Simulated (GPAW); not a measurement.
A run of GPAW 26.7.0 is set up as follows.

File run.py:

```python
from ase.dft.bandgap import bandgap
from ase.io import read, write
from ase.units import GPa
from gpaw import GPAW, PW

atoms = read('POSCAR')

calc = GPAW(mode=PW(500),
            xc='PBE',
            kpts={'size': (7, 7, 7), 'gamma': True},
            occupations={'name': 'fermi-dirac', 'width': 0.05},
            nbands=25,
            maxiter=120,
            txt='gpaw.txt')
atoms.calc = calc
energy = atoms.get_potential_energy()
forces = atoms.get_forces()
stress = atoms.get_stress()
calc.write('gs.gpw')
write('result.traj', atoms)
print(f'Energy: {energy:.6f} eV')
print('Forces (eV/A):')
print(forces.round(4))
print('Stress (GPa):', (stress / GPa).round(3))
print('Fermi level:', round(calc.get_fermi_level(), 4), 'eV')
print(f'Gap: {bandgap(calc)[0]:.4f} eV, direct: {bandgap(calc, direct=True)[0]:.4f} eV')
```

File POSCAR:

```
TaSe2
1.0
    1.7359040624      1.0022246777      6.7392678700
   -1.7359040624      1.0022246777      6.7392678700
    0.0000000000     -2.0044493554      6.7392678700
Ta Se
1 2
Direct
    0.9999379300      0.9999379300      0.9999379300
    0.5841710600      0.5841710600      0.5841710600
    0.7488910100      0.7488910100      0.7488910100
```

Potentials or basis: GPAW PAW data sets (gpaw-data 1.2.1), pw.

Run with:

```console
$ OMP_NUM_THREADS=1 python run.py
```

Problem. Estimate the pressure.

Solution. 0.8 GPa.

Problem. Estimate the largest force.

Solution. 0.178 eV/Å.

Problem. Estimate the band gap on the k mesh.

Solution. None (metal or under the smearing width).

Stress tensor (GPa, compression positive):
```
0.36 0.00 0.00
0.00 0.36 0.00
0.00 0.00 1.80
```

Caveat: the cutoff is short for stress and forces, so pressures can be off by a GPa or more; the program warned that so skewed a cell can give wrong results. The run has no spin-orbit coupling, so splittings on Ta are missing.

Time and hardware: the PBE single point behind this (3 atoms in its input) took 1.7 min (wall time) on one thread of Arm Neoverse V2. The host was shared with other jobs.
